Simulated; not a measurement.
Wanted: the native input for a run.

```
Task                : single point
Functional          : PBE
Potentials or basis : built-in PAW
Cutoff              : 420 eV (not typed: the program's choice for these potentials)
k mesh              : 9 × 9 × 9
Occupations         : gaussian, width 0.011 eV
Spin                : collinear spin, ferromagnetic start
Starting moments    : [0.0, 3.0, 0.0, 0.0] μB
```

Crystal: CrAgS2.

```
Ag Cr S
1.0
     1.74870    1.00961    6.82700
    -1.74870    1.00961    6.82700
     0.00000   -2.01922    6.82700
Ag Cr S
1 1 2
Direct
  0.84400 0.84400 0.84400
  0.00000 0.00000 0.00000
  0.26590 0.26590 0.26590
  0.72870 0.72870 0.72870
```

These files were run (other wordings do the same):

input.yaml

```yaml
crystal:
  lattice:
    - [1.7487, 1.0096124157, 6.827]
    - [-1.7487, 1.0096124157, 6.827]
    - [0.0, -2.0192248315, 6.827]
  atoms:
    - { symbol: Ag, position: [0.844, 0.844, 0.844] }
    - { symbol: Cr, position: [0.0, 0.0, 0.0], spin: 3.0 }
    - { symbol: S, position: [0.2659, 0.2659, 0.2659] }
    - { symbol: S, position: [0.7287, 0.7287, 0.7287] }
hamiltonian:
  xc: pbe
  pseudopotentials: { kind: paw }
magnetization:
  spin_polarized: true
kpoints:
  mp_grid: { grid: [9, 9, 9] }
scf:
  occupations: { method: gaussian, width: 0.011 }
output:
  forces: true
  stress: true
  eigenvalues: true
```

Potentials or basis: built-in PAW.

Command:

```console
$ dft run input.yaml --threads 2 --pin off --max-ram 5632MiB --backend cpu --events-out ev --progress --plain --runs-dir out
```

It gave:

```yaml
Pressure: 1.1 GPa
Largest_force: 0.542 eV/Å
Band_gap_on_the_k_mesh: 0.75 eV, indirect (least direct gap 0.90 eV)
Net_moment: 3.00 μB per cell
Absolute_moment: 3.26 μB per cell
Site_moments: Ag +0.01; Cr +2.66; S -0.02, -0.06 μB
```

Caveat: odd divisions of the mesh miss points on the zone boundary, where band edges often lie, so the gap on the mesh can be too wide; a cell with one magnetic atom can't hold antiferromagnetic order, which such compounds often take.

It took 8 s on 2 threads of AMD EPYC 9R45 96-Core Processor (Zen 5), on a shared host, peak memory 0.61 GiB.
